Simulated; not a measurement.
Runs of the program on MoS2. The structure is hexagonal, space group P6_3/mmc (No. 194). The conventional cell has a = 3.169 Å, b = 3.169 Å, c = 12.324 Å, α = 90.00°, β = 90.00°, γ = 120.00°. Around Mo (site symmetry -6m2) lie 6 S at 2.41 Å. S (site symmetry 3m) is surrounded by 3 Mo at 2.41 Å.

```tsv
level	gap on the mesh (eV)	pressure (GPa)	largest force (eV/Å)
PBE	0.93	2.0	0.06
LDA	0.85	(c)	0.48
r2SCAN	1.03	(a)	(b)
PBEsol	0.88	-2.9	0.31
```

Alike in all rows: task band structure; potentials or basis all-electron LAPW, scalar-relativistic; no spin polarisation; cell as given; k mesh 10 × 10 × 3; cutoff (eV) 241; smearing fermi-dirac 0.05 eV; basis error allowed 0.002 eV/atom.

**Question.** Fill in the values left out.

**Answer.** (a) 0.8; (b) 0.24; (c) -5.6.

Caveats: this functional lacks dispersion, which binds the layers, so the pressure and a relaxed spacing across them are unreliable (some runs).

A k mesh can miss the band edges, and the runs leave out spin-orbit coupling on Mo.

Wall times with 6 atoms in the input: PBE band structure, 18 s; PBEsol band structure, 22 s; LDA band structure, 22 s; r2SCAN band structure, 24 s. They ran on 4 threads of Intel Xeon Platinum 8259CL (Skylake/Cascade Lake). This isn't a like-for-like benchmark. The hosts were shared, and the program was a development build.
